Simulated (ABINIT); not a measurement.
The system is TePt.

```xyz
4
Lattice="1.9816 1.1441 6.6610 -1.9816 1.1441 6.6610 0.0000 -2.2881 6.6610" Properties=species:S:1:pos:R:3 pbc="T T T"
Pt    0.0000    0.0000    2.5911
Pt    0.0000    0.0000   17.3920
Te    0.0000    0.0000    8.0332
Te    0.0000    0.0000   11.9499
```

```yaml
Program: ABINIT 10.8.3 (patched build)
Task: relaxation of cell and atoms
Functional: PBEsol
Potentials_or_basis: JTH PAW PBE v2.0
Cutoff: 435 eV
k_mesh: 7 × 7 × 7
Occupations: fermi-dirac, width 0.05 eV
Spin: no spin polarisation
```

At the start: pressure 1.5 GPa; volume 22.65 Å³/atom.

**Question.** How do energy, volume and symmetry change on relaxing?

**Answer.** Over 11 steps the energy falls by 4.6 meV/atom and the volume is 22.66 Å³/atom (+0.1 %); space group R-3m (No. 166, to 0.05 Å).

Step by step:
```tsv
step	energy change (eV)	largest force (eV/Å)	pressure (GPa)	volume (Å³)
1	0.0000	0.3964	1.53	90.60
2	-0.0083	0.3094	0.67	91.03
3	-0.0149	0.1421	-0.51	91.58
4	-0.0161	0.0852	-0.56	91.54
5	-0.0175	0.0204	-0.30	91.23
6	-0.0177	0.0330	-0.10	91.07
7	-0.0178	0.0295	0.02	90.97
8	-0.0179	0.0359	0.11	90.87
9	-0.0181	0.0354	0.19	90.73
10	-0.0182	0.0215	0.15	90.64
11	-0.0183	0.0060	0.05	90.65
```

Final structure:
```
Pt Te
1.0
     1.98868    1.14816    6.61715
    -1.98868    1.14816    6.61715
     0.00000   -2.29633    6.61715
Pt Te
2 2
Direct
  0.13060 0.13060 0.13060
  0.86940 0.86940 0.86940
  0.40076 0.40076 0.40076
  0.59924 0.59924 0.59924
```

Caveat: the PAW data sets were made with another functional, which shifts forces and pressure a little.

Run time: the PBEsol cell relaxation behind this (4 atoms in its input) took 46 min (wall time) on one thread of Arm Neoverse V1. Launch command: `abinit run.abi > log 2>&1`. The host was shared, so the time is rough.
